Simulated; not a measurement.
PtSe2 (Sudovikovite):

```
CELL_PARAMETERS angstrom
3.72400 0.00000 0.00000
-1.86200 3.22508 0.00000
0.00000 0.00000 5.06200
ATOMIC_POSITIONS crystal
Pt 0.00000 0.00000 0.00000
Se 0.66667 0.33333 0.75000
Se 0.33333 0.66667 0.25000
```

- Program: an electronic-structure code
- Task: relaxation of cell and atoms
- Functional: RPBE
- Dispersion: D3(BJ)
- Potentials or basis: built-in PAW
- Cutoff: 420 eV (not typed: the program's choice for these potentials)
- k mesh: 8 × 8 × 5
- Occupations: fermi-dirac, width 0.05 eV
- Spin: no spin polarisation

At the start: volume 20.27 Å³/atom.

Where does the relaxation end?

It ends after 8 steps and the volume is 16.38 Å³/atom (-19.2 %); space group P-3m1 (No. 164, to 0.05 Å).

The path:
| step | energy change (eV) | largest force (eV/Å) | volume (Å³) |
| --- | --- | --- | --- |
| 1 | 0.0000 | 0.2932 | 60.80 |
| 2 | -0.4564 | 0.4820 | 53.51 |
| 3 | -0.6175 | 0.0056 | 50.15 |
| 4 | -0.6666 | 0.3905 | 48.45 |
| 5 | -0.6912 | 0.1056 | 48.92 |
| 6 | -0.6934 | 0.0161 | 49.18 |
| 7 | -0.6935 | 0.0006 | 49.14 |
| 8 | -0.6912 | 0.0006 | 49.14 |

Final structure:
```yaml
crystal:
  lattice:
    - [3.66424, 0.00000, 0.00000]
    - [-1.83212, 3.17332, 0.00000]
    - [0.00000, 0.00000, 4.22586]
  atoms:
    - { symbol: Pt, position: [0.00000, 0.00000, 0.00000] }
    - { symbol: Se, position: [0.66667, 0.33333, 0.70677] }
    - { symbol: Se, position: [0.33333, 0.66667, 0.29323] }
```

Caveat: the volume moved by over 15 %; the plane-wave basis is chosen anew once the cell has moved, so the energies of steps on either side of that aren't comparable; the volume moved by -19 % from the deposited cell, more than functionals usually miss; the PAW data sets come from PBE, with cores solved anew for the run's functional, which leaves a small shift of forces and pressure.

Timing: the RPBE+D3(BJ) cell relaxation behind this (3 atoms in its input) took 31 s (wall time) on 2 threads of Intel Xeon at 2.5 GHz (Skylake/Cascade Lake), with a peak memory of 0.43 GiB. The command was `dft run input.yaml --threads 2 --pin off --max-ram 5632MiB --backend cpu --events-out ev --progress --plain --runs-dir out`. The host was shared with other jobs. The program was a development build.
